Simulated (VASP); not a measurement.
# AlP (F-43m) in VASP: notebook

AlP is run at these levels: LDA, PBE; tasks: single point.

All numbers are computed with VASP 6.6.1; they aren't measurements. Logs are shortened: lines on timing, memory, paths and dates and some standing lists are left out, and cuts for length are marked.

**The experiment to reproduce.**

A printed reference work, data compilation reports, for a bulk crystal of AlP at 4.2 K: band gap 2.505 eV (indirect).

The results are compared with them further down.

### 1 The cell of the first run

Symmetry: F-43m, No. 216, cubic system. Conventional cell: a = 5.487 Å, b = 5.487 Å, c = 5.487 Å, α = 90.00°, β = 90.00°, γ = 90.00°. P (site symmetry -43m) has 4 Al at 2.38 Å within 3.1 Å. Al (site symmetry -43m) has 4 P at 2.38 Å within 3.1 Å.

### 2 Single point, LDA

The input, INCAR:

```
ALGO     = Normal         # electronic algorithm
EDIFF    = 1E-6           # SCF threshold, eV
ENCUT    = 500            # plane-wave cutoff, eV
GGA      = CA             # functional
GGA_COMPAT= False        
ISIF     = 2              # what is computed and relaxed
ISMEAR   = -1             # smearing method
LASPH    = True           # aspherical terms in the spheres
LCHARG   = True           # write CHGCAR
LELF     = True           # ELF
LREAL    = False          # projectors in reciprocal space
LVHAR    = True         
LWAVE    = False          # write WAVECAR
NBANDS   = 11             # bands
NELM     = 120            # most SCF steps
PREC     = Accurate       # precision mode
SIGMA    = 0.05           # smearing width, eV
```

The input, KPOINTS:

```
k-points
0
Gamma
  8 8 8
```

The input, POSCAR:

```
AlP
1.0
    0.0000000000      2.7435501949      2.7435501949
    2.7435501949      0.0000000000      2.7435501949
    2.7435501949      2.7435501949      0.0000000000
P Al
1 1
Direct
    0.7500000000      0.7500000000      0.7500000000
    0.0000000000      0.0000000000      0.0000000000
```

Potentials or basis: VASP PAW LDA potentials, release 64 (P, Al).

On the command line:

```
> cat potpaw_LDA.64/P/POTCAR potpaw_LDA.64/Al/POTCAR > POTCAR
> mpirun -np 1 vasp_std > vasp.out
```

OUTCAR:

```text
EDIFF = 1E-6
   ENCUT = 500
   GGA = CA
   ISIF = 2
   ISMEAR = -1
   LASPH = True
   LREAL = False
   NELM = 120
   PREC = Accurate

 ion  position               nearest neighbor table
   1  0.750  0.750  0.750-   2 2.38   2 2.38   2 2.38   2 2.38
   2  0.000  0.000  0.000-   1 2.38   1 2.38   1 2.38   1 2.38

  LATTYP: Found a face centered cubic cell.
 ALAT       =     5.4871003898

  Lattice vectors:

 A1 = (   0.0000000000,   2.7435501949,   2.7435501949)
 A2 = (   2.7435501949,   0.0000000000,   2.7435501949)
 A3 = (   2.7435501949,   2.7435501949,   0.0000000000)

Analysis of symmetry for initial positions (statically):
=====================================================================
 Subroutine PRICEL returns:
 Original cell was already a primitive cell.

 Routine SETGRP: Setting up the symmetry group for a
 face centered cubic supercell.

 Subroutine GETGRP returns: Found 24 space group operations
 (whereof 24 operations were pure point group operations)
 out of a pool of 48 trial point group operations.

The static configuration has the point symmetry T_d .

Analysis of symmetry for dynamics (positions and initial velocities):
=====================================================================
 Subroutine PRICEL returns:
 Original cell was already a primitive cell.

 Routine SETGRP: Setting up the symmetry group for a
 face centered cubic supercell.

 Subroutine GETGRP returns: Found 24 space group operations
 (whereof 24 operations were pure point group operations)
 out of a pool of 48 trial point group operations.

The dynamic configuration has the point symmetry T_d .

 Subroutine INISYM returns: Found 24 space group operations
 (whereof 24 operations are pure point group operations),
 and found     1 'primitive' translations

----------------------------------------------------------------------------------------

                                     Primitive cell

  volume of cell :      41.3018

  direct lattice vectors                    reciprocal lattice vectors
     0.000000000  2.743550195  2.743550195    -0.182245618  0.182245618  0.182245618
     2.743550195  0.000000000  2.743550195     0.182245618 -0.182245618  0.182245618
     2.743550195  2.743550195  0.000000000     0.182245618  0.182245618 -0.182245618

  length of vectors
     3.879965895  3.879965895  3.879965895     0.315658669  0.315658669  0.315658669

  position of ions in fractional coordinates (direct lattice)
     0.750000000  0.750000000  0.750000000
     0.000000000  0.000000000  0.000000000

  ion indices of the primitive-cell ions
   primitive index   ion index
                 1           1
                 2           2

----------------------------------------------------------------------------------------

 KPOINTS: k-points

Automatic generation of k-mesh.
 Grid dimensions read from file:
 generate k-points for:    8    8    8

 Generating k-lattice:

  Cartesian coordinates                     Fractional coordinates (reciprocal lattice)
    -0.022780702  0.022780702  0.022780702     0.125000000  0.000000000  0.000000000
     0.022780702 -0.022780702  0.022780702     0.000000000  0.125000000  0.000000000
     0.022780702  0.022780702 -0.022780702     0.000000000  0.000000000  0.125000000

  Length of vectors
     0.039457334  0.039457334  0.039457334

  Shift w.r.t. Gamma in fractional coordinates (k-lattice)
     0.000000000  0.000000000  0.000000000

 Subroutine IBZKPT returns following result:
 ===========================================

 Found     29 irreducible k-points:

 Following reciprocal coordinates:
            Coordinates               Weight
  0.000000  0.000000  0.000000      1.000000
  0.125000  0.000000  0.000000      8.000000
  0.250000  0.000000  0.000000      8.000000
  0.375000  0.000000  0.000000      8.000000
  0.500000  0.000000  0.000000      4.000000
  0.125000  0.125000  0.000000      6.000000
[... 16 lines left out ...]
  0.500000  0.250000  0.125000     48.000000
 -0.375000  0.250000  0.125000     24.000000
 [... further k-points ...]
   k-points           NKPTS =     29   k-points in BZ     NKDIM =     29   number of bands    NBANDS=     11
   number of dos      NEDOS =    301   number of ions     NIONS =      2
   total plane-waves  NPLWV =  21952
   dimension x,y,z NGX =    28 NGY =   28 NGZ =   28
   dimension x,y,z NGXF=    56 NGYF=   56 NGZF=   56
   ions per type =               1   1
   NGX,Y,Z   is equivalent  to a cutoff of  12.00, 12.00, 12.00 a.u.
   NGXF,Y,Z  is equivalent  to a cutoff of  23.99, 23.99, 23.99 a.u.
 SYSTEM =  unknown system
   PREC   = accura    normal or accurate (medium, high low for compatibility)
   ISTART =      0    job   : 0-new  1-cont  2-samecut
   ICHARG =      2    charge: 1-file 2-atom 10-const
   ISPIN  =      1    spin polarized calculation?
   LNONCOLLINEAR =      F non collinear calculations
   LSORBIT =      F    spin-orbit coupling
   LASPH  =      T    aspherical Exc in radial PAW
   ENCUT  =  500.0 eV  36.75 Ry    6.06 a.u.   7.07  7.07  7.07*2*pi/ulx,y,z
   NELM   =    120;   NELMIN=  2; NELMDL= -5     # of ELM steps
   EDIFF  = 0.1E-05   stopping-criterion for ELM
   LREAL  =      F    real-space projection
   EDIFFG = 0.1E-04   stopping-criterion for IOM
   NSW    =      0    number of steps for IOM
   IBRION =     -1    ionic relax: 0-MD 1-quasi-New 2-CG
   NFREE  =      0    steps in history (QN), initial steepest desc. (CG)
   ISIF   =      2    stress and relaxation
   ISYM   =      2    0-nonsym 1-usesym 2-fastsym
   POTIM  = 0.5000    time-step for ionic-motion
   TEBEG  =    0.0;   TEEND  =   0.0 temperature during run
   PSTRESS=    0.0 pullay stress
   NELECT =       8.0000    total number of electrons
   NUPDOWN=      -1.0000    fix difference up-down
   EMIN   =  10.00;   EMAX   =-10.00  energy-range for DOS
   EFERMI =   0.00;   METHOD = LEGACY
   ISMEAR =    -1;   SIGMA  =   0.05  broadening in eV -4-tet -1-fermi 0-gaus
   EFERMI_NEDOS =   21; number of points for ismear=-14 and -15
   IALGO  =     38    algorithm
   IMIX   =      4    mixing-type and parameters
     AMIX     =   0.40;   BMIX     =  1.00
     AMIX_MAG =   1.60;   BMIX_MAG =  1.00
  volume/ion in A,a.u.               =      20.65       139.36
  Fermi-wavevector in a.u.,A,eV,Ry     =   0.947215  1.789977 12.207369  0.897216
  Thomas-Fermi vector in A             =   2.075287
   LORBIT       =      0    0 simple, 1 ext, 2 COOP (PROOUT), +10 PAW based schemes
   GGA     = CA    functional components
   LHFCALC =     F    Hartree Fock is set to
   AEXX    =    0.0000 exact exchange contribution
   IVDW    =     0    specifies the selected vdW correction
   LEPSILON=     F    determine dielectric tensor
   LRPA    =     F    only Hartree local field effects (RPA)
 non-spin polarized calculation
  energy-cutoff  :      500.00
  volume of cell :       41.30
 maximum number of plane-waves:      1067
   NGX = 15   NGY = 15   NGZ = 15

 number of electron       8.0000001 magnetization

 Free energy of the ion-electron system (eV)
  ---------------------------------------------------
  ext. energy  EPLUGINS =         0.00000000
  ---------------------------------------------------
  free energy    TOTEN  =       -11.40333245 eV

  energy without entropy =      -11.40333244  energy(sigma->0) =      -11.40333245

 E-fermi :   5.0591     XC(G=0):  -9.3933

 val. band max:        4.3145918227   @ k =   0.0000   0.0000   0.0000
 cond. band min:       5.7839845911   @ k =   0.5000   0.5000   0.0000
 fundamental gap:      1.4693927684
 Fermi energy:         5.0591130795

 k-point     1 :       0.0000    0.0000    0.0000
  band No.  band energies     occupation
      1      -7.1064      2.00000
      2       4.3146      2.00000
      3       4.3146      2.00000
      4       4.3146      2.00000
      5       7.3071      0.00000
      6       8.7664      0.00000
      7       8.7664      0.00000
      8       8.7664      0.00000
      9      13.1104      0.00000
     10      13.1104      0.00000
     11      14.1913      0.00000

 k-point     2 :       0.1250    0.0000    0.0000
  band No.  band energies     occupation
      1      -6.9360      2.00000
      2       3.0712      2.00000
      3       4.1667      2.00000
      4       4.1667      2.00000
      5       7.7861      0.00000
      6       9.0467      0.00000
      7       9.0467      0.00000
      8       9.2278      0.00000
      9      12.6032      0.00000
     10      12.6032      0.00000
     11      14.8581      0.00000

 k-point     3 :       0.2500    0.0000    0.0000
  band No.  band energies     occupation
      1      -6.4562      2.00000
      2       1.1301      2.00000
      3       3.8736      2.00000
      4       3.8736      2.00000
      5       7.4367      0.00000
      6       9.3554      0.00000
      7       9.3554      0.00000
      8      11.0001      0.00000
      9      12.5606      0.00000
     10      12.5606      0.00000
     11      14.3908      0.00000

 k-point     4 :       0.3750    0.0000    0.0000
  band No.  band energies     occupation
      1      -5.8113      2.00000
      2      -0.4964      2.00000
      3       3.6397      2.00000
      4       3.6397      2.00000
      5       7.0609      0.00000
      6       9.1796      0.00000
      7       9.1796      0.00000
      8      12.2320      0.00000
      9      13.9248      0.00000
     10      13.9248      0.00000
     11      14.6183      0.00000

 k-point     5 :       0.5000    0.0000    0.0000
  band No.  band energies     occupation
      1      -5.4456      2.00000
      2      -1.2011      2.00000
      3       3.5550      2.00000
      4       3.5550      2.00000
      5       6.9249      0.00000
      6       9.0414      0.00000
      7       9.0414      0.00000
      8      12.3402      0.00000
      9      15.7689      0.00000
     10      15.7724      0.00000
     11      15.7724      0.00000
[... 211 lines left out ...]
 k-point    21 :       0.5000    0.5000    0.0000
  band No.  band energies     occupation
      1      -4.7903      2.00000
      2      -0.9891      2.00000
      3       2.2252      2.00000
      4       2.2252      2.00000
      5       5.7840      0.00000
      6       6.6490      0.00000
      7      15.0755      0.00000
      8      15.0755      0.00000
      9      15.9746      0.00000
     10      16.3044      0.00000
     11      16.3044      0.00000

 k-point    22 :       0.3750    0.2500    0.1250
  band No.  band energies     occupation
      1      -6.0501      2.00000
      2       0.8034      2.00000
      3       2.4210      2.00000
      4       3.4020      2.00000
      5       8.0426      0.00000
      6       8.9692      0.00000
      7       9.6320      0.00000
      8      10.9786      0.00000
      9      12.5109      0.00000
     10      14.9383      0.00000
     11      16.9454      0.00000

 k-point    23 :       0.5000    0.2500    0.1250
  band No.  band energies     occupation
      1      -5.4595      2.00000
      2      -0.2951      2.00000
      3       1.8536      2.00000
      4       3.0212      2.00000
      5       8.1406      0.00000
      6       8.9633      0.00000
      7      10.2012      0.00000
      8      11.2783      0.00000
      9      13.6222      0.00000
     10      15.4153      0.00000
     11      16.9428      0.00000

 k-point    24 :      -0.3750    0.2500    0.1250
  band No.  band energies     occupation
      1      -5.1361      2.00000
      2      -0.8481      2.00000
      3       1.7174      2.00000
      4       2.8357      2.00000
      5       8.1386      0.00000
      6       8.6999      0.00000
      7      11.0629      0.00000
      8      11.8577      0.00000
      9      13.1149      0.00000
     10      15.5811      0.00000
     11      16.8432      0.00000

 [... further k-points ...]

------------------------ aborting loop because EDIFF is reached ----------------------------------------

  FORCE on cell =-STRESS in cart. coord.  units (eV):
  Direction    XX          YY          ZZ          XY          YZ          ZX
  --------------------------------------------------------------------------------------
  -------------------------------------------------------------------------------------
  Total       -0.6277208     -0.6277208     -0.6277208      0.0000000      0.0000000     -0.0000000
  in kB      -24.3505273    -24.3505273    -24.3505273      0.0000000      0.0000000     -0.0000000
  external PRESSURE =     -24.3505273 kB  Pullay stress =       0.0000000 kB

 VOLUME and BASIS-vectors are now :
 -----------------------------------------------------------------------------
  energy-cutoff  :      500.00
  volume of cell :       41.30
      direct lattice vectors                 reciprocal lattice vectors
     0.000000000  2.743550195  2.743550195    -0.182245618  0.182245618  0.182245618
     2.743550195  0.000000000  2.743550195     0.182245618 -0.182245618  0.182245618
     2.743550195  2.743550195  0.000000000     0.182245618  0.182245618 -0.182245618

 POSITION                                       TOTAL-FORCE (eV/Angst)
 -----------------------------------------------------------------------------------
      4.11533      4.11533      4.11533         0.000000      0.000000     -0.000000
      0.00000      0.00000      0.00000        -0.000000     -0.000000      0.000000
 -----------------------------------------------------------------------------------
    total drift:                                0.000000      0.000000     -0.000000

  FREE ENERGIE OF THE ION-ELECTRON SYSTEM (eV)
  ---------------------------------------------------
  free  energy   TOTEN  =       -11.4033324512 eV

  energy  without entropy=      -11.4033324415  energy(sigma->0) =      -11.40333245
```

Run time: 8.3 s. Hardware: 1 thread of Intel Xeon Platinum 8375C at 2.90GHz (Ice Lake), shared host; peak memory 0.13 GiB.

Results:

```
Free energy            : -11.4033 eV
Pressure               : -2.4 GPa
Band gap on the k mesh : 1.47 eV, indirect (least direct gap 2.99 eV)
```

(Part 1 of 2 ends here.)
